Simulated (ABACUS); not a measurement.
Crystal: Mo2N.

```
Mo N
1.0
    -2.10000    2.10000    4.00000
     2.10000   -2.10000    4.00000
     2.10000    2.10000   -4.00000
Mo N
4 2
Direct
  0.74200 0.74200 0.00000
  0.49200 0.99200 0.50000
  0.00800 0.50800 0.50000
  0.25800 0.25800 0.00000
  0.75000 0.25000 0.50000
  0.00000 0.00000 0.00000
```

* Program: ABACUS 3.10.1
* Task: single point
* Functional: PBE
* Potentials or basis: PseudoDojo NC SR 0.4.1 PBE standard
* Cutoff: 1361 eV
* Density cutoff: 5442 eV
* Basis: DZP LCAO (the cutoffs set its grid)
* k mesh: 9 × 9 × 9
* Occupations: fermi-dirac, width 0.05 eV
* Spin: no spin polarisation

On this cell: pressure 12.1 GPa; largest force 0.525 eV/Å; band gap on the k mesh none (metal or under the smearing width).

The same run follows on a disturbed copy (atoms moved at random, drawn with an rms of 0.05 Å):

```
Mo N
1.0
    -2.10000    2.10000    4.00000
     2.10000   -2.10000    4.00000
     2.10000    2.10000   -4.00000
Mo N
4 2
Direct
  0.74375 0.75614 0.01330
  0.49020 0.98658 0.49796
  0.02428 0.51316 0.51150
  0.26517 0.25246 0.00806
  0.73745 0.23827 0.47693
  0.00589 0.98825 0.99566
```

What does the disturbed cell give?

The energy (extrapolated to zero smearing) moves by +23.0 meV/atom; pressure 13.6 GPa; largest force 1.749 eV/Å; band gap on the k mesh none (metal or under the smearing width).

Forces in eV/Å, atoms in the order of the input:
```
Mo  -1.541  0.104 -0.822
Mo   0.289  0.414 -0.145
Mo  -0.334 -0.086 -0.176
Mo   0.189 -1.141  0.922
N    1.013  0.991  0.264
N    0.384 -0.282 -0.042
```

Stress tensor (GPa, compression positive):
```
14.72 -0.35 -0.90
-0.35 14.18  0.98
-0.90  0.98 11.79
```

Caveats: the atomic orbitals were generated for these runs and aren't a published set; the basis of atomic orbitals isn't converged, which shifts pressures, moduli and gaps.

Cost: of two timed runs behind this (PBE single point; inputs of 6 atoms), the shorter needed 18 s of wall time and the longer 61 s, on 4 MPI ranks of AMD EPYC 9R45 (Zen 5). Launch command: `OMP_NUM_THREADS=1 mpirun -np 4 abacus > log`. The hosts were shared with other jobs.
